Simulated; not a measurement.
LaHg$_{2}$, DFT, PBEsol, PAW with the program's default frozen-core files, scalar-relativistic, run on 1 thread of Arm Neoverse N1 on a shared host.

The cell comes from COD entry 1538192, which wasn't checked; take it as a given geometry. The listed cell was then made from it by scaling, straining or moving an atom.

Command: `dft run input.yaml --threads 1 --pin off --max-ram 4096MiB --backend cpu --events-out ev --progress --plain --runs-dir out`

```yaml
crystal:
  lattice:
    - [4.9600017309, 0.0496000173, 0.0496000173]
    - [-2.4370459904, 4.270687493, 0.0181548664]
    - [0.0365, 0.0365, 3.65]
  atoms:
    - { symbol: La, position: [0.0, 0.0, 0.0] }
    - { symbol: Hg, position: [0.3333333333, 0.6666666667, 0.45] }
    - { symbol: Hg, position: [0.6666666667, 0.3333333333, 0.55] }
kpoints:
  mp_grid: { grid: [10, 10, 11] }
scf:
  occupations: { method: fermi_dirac, width: 0.03 }
hamiltonian:
  xc: pbesol
  pseudopotentials: { kind: paw }
output:
  forces: true
  stress: true
  eigenvalues: true
  efg: { contact_densities: true }
  write_density: true
  write_potential: true
  elf: true
  volumetric_format: npy
```

Question: How large is the problem that the program sets up?

Answer: 552 irreducible k-points, 1533 plane waves at Γ, 31 bands.

Question: About how long does it take, and how much memory does it use?

Answer: 2.6 min of wall time for 6 SCF iterations, with a peak of 1.1 GiB. Times on shared machines scatter by tens of per cent.

Question: And the same cell and mesh by all-electron PAW (datasets made for this crystal), asked for forces, stress, eigenvalues, efg, on the same hardware?

Answer: 5.2 min, peak memory 2.6 GiB.
